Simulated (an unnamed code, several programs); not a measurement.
A 7-atom cell of K4HgAs2 started from a crystallographic database, relaxed with PBE in the unnamed code (plane waves, PAW): the symmetry is R-3m (No. 166, trigonal); a = 5.811 Å, c = 28.192 Å in the conventional setting, 39.26 Å³ an atom. Around K lie 3 As at 3.48 Å; around K lie 4 As at 3.33–3.51 Å; around Hg lie 2 As at 2.52 Å; around As lie 1 Hg at 2.52 Å and 7 K at 3.33–3.51 Å. The cell was then scaled with its shape and fractional coordinates held, which makes it stiffer than a relaxed compression. (Simulation; spin polarisation is off.)

| V (Å³/atom) | E (meV/atom) |
| --- | --- |
| 36.905 | 9.15 |
| 38.082 | 2.18 |
| 39.260 | 0.00 |
| 41.616 | 7.13 |

Problem. Pass a cubic E = c₀ + c₁u + c₂u² + c₃u³, with u = V − 38.966 Å³, through these points.

Solution. c₀ = 0.13, c₁ = -0.901, c₂ = 1.533, c₃ = -0.0740 (meV and Å³).

Problem. Where is the minimum, and what bulk modulus follows?

Solution. dE/du = 0 at u = +0.301, so V₀ = 39.27 Å³. B = V₀ d²E/dV² = 39.27 × (2c₂ + 6c₃u) = 39.27 × 2.931 = 115 meV/Å³, and 1 meV/Å³ is 0.16022 GPa: 18 GPa. A third-order Birch-Murnaghan fit to all five points gives 39.27 Å³ and 18 GPa.

Problem. Predict the energy and the pressure at the withheld volume, 40.438 Å³.

Solution. With u = +1.472: E ≈ 1.89 meV and P = −dE/dV ≈ -0.50 GPa. The run gives 1.86 meV and, from its stress, -0.50 GPa.

Run times: 5 of the runs behind this (PBE single point; inputs of 7 atoms) needed 5.3 to 5.8 s of wall time each (median 5.5 s), on 2 threads of Arm Neoverse V1. Launch command: `dft run input.yaml --threads 2 --pin off --max-ram 3686MiB --backend cpu --events-out ev --progress --plain --runs-dir out`. The hosts were shared with other jobs. The unnamed code was a development build.
